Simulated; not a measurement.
Input and command of a plane-wave DFT calculation:

```yaml
crystal:
  lattice:
    - [8.6961437644, 0.0, 0.0]
    - [-4.3480718822, 7.531081415, 0.0]
    - [0.0, 0.0, 23.0439322818]
  atoms:
    - { symbol: Sb, position: [0.1666666667, 0.8333333333, 0.3471629712] }
    - { symbol: Sb, position: [0.1666666667, 0.3333333333, 0.3471629712] }
    - { symbol: Sb, position: [0.6666666667, 0.8333333333, 0.3471629712] }
    - { symbol: Sb, position: [0.6666666667, 0.3333333333, 0.3471629712] }
    - { symbol: Al, position: [0.3333333333, 0.1666666667, 0.3856783793] }
    - { symbol: Al, position: [0.3333333333, 0.6666666667, 0.3856783793] }
    - { symbol: Al, position: [0.8333333333, 0.1666666667, 0.3856783793] }
    - { symbol: Al, position: [0.8333333333, 0.6666666667, 0.3856783793] }
    - { symbol: Sb, position: [0.3333333333, 0.6666666667, 0.5084660044] }
    - { symbol: Sb, position: [0.3333333333, 0.1666666667, 0.5084660044] }
    - { symbol: Sb, position: [0.8333333333, 0.6666666667, 0.5084660044] }
    - { symbol: Sb, position: [0.8333333333, 0.1666666667, 0.5084660044] }
    - { symbol: Al, position: [0.5, 0.0, 0.5392698623] }
    - { symbol: Al, position: [0.5, 0.5, 0.5392698623] }
    - { symbol: Al, position: [0.0, 0.0, 0.5392698623] }
    - { symbol: Al, position: [0.0, 0.5, 0.5392698623] }
    - { symbol: O, position: [0.6666666667, 0.8333333333, 0.5857029097] }
    - { symbol: H, position: [0.6094190709, 0.879878876, 0.6120091839] }
    - { symbol: H, position: [0.7239142624, 0.7867877907, 0.6120091839] }
basis:
  ecutwfc: 420
kpoints:
  mp_grid: { grid: [2, 2, 1] }
hamiltonian:
  xc: pbe
  dispersion: d3bj
scf:
  occupations: { method: gaussian, width: 0.05 }
output:
  forces: true
  eigenvalues: true
  write_density: true
  write_potential: true
  elf: true
  volumetric_format: npy
relax:
  adjacent_minimum: "off"
  f_tol: 0.04
  max_steps: 100
  constraints: [{ sites: [0, 1, 2, 3, 4, 5, 6, 7] }]
efield:
  axis: 3
  dipole_correction: true
  ramp_width: 0.04
```

```bash
dft run input.yaml --threads 4 --pin off --max-ram 10240MiB --backend cpu --events-out ev --progress --plain --runs-dir out
```

Processor: Arm Neoverse V2, 4 threads, on a host shared with other jobs.

Q: How long does it run, and how much memory does it take?

A: About 3.5 min on 4 threads of Arm Neoverse V2, on a shared host, peak memory 3.1 GiB. It solves 95 bands at 4 k points (the mesh reduced by the symmetry that the task leaves, which can be less than the crystal's) with about 29555 plane waves, in 143 SCF iterations over 19 ionic steps.
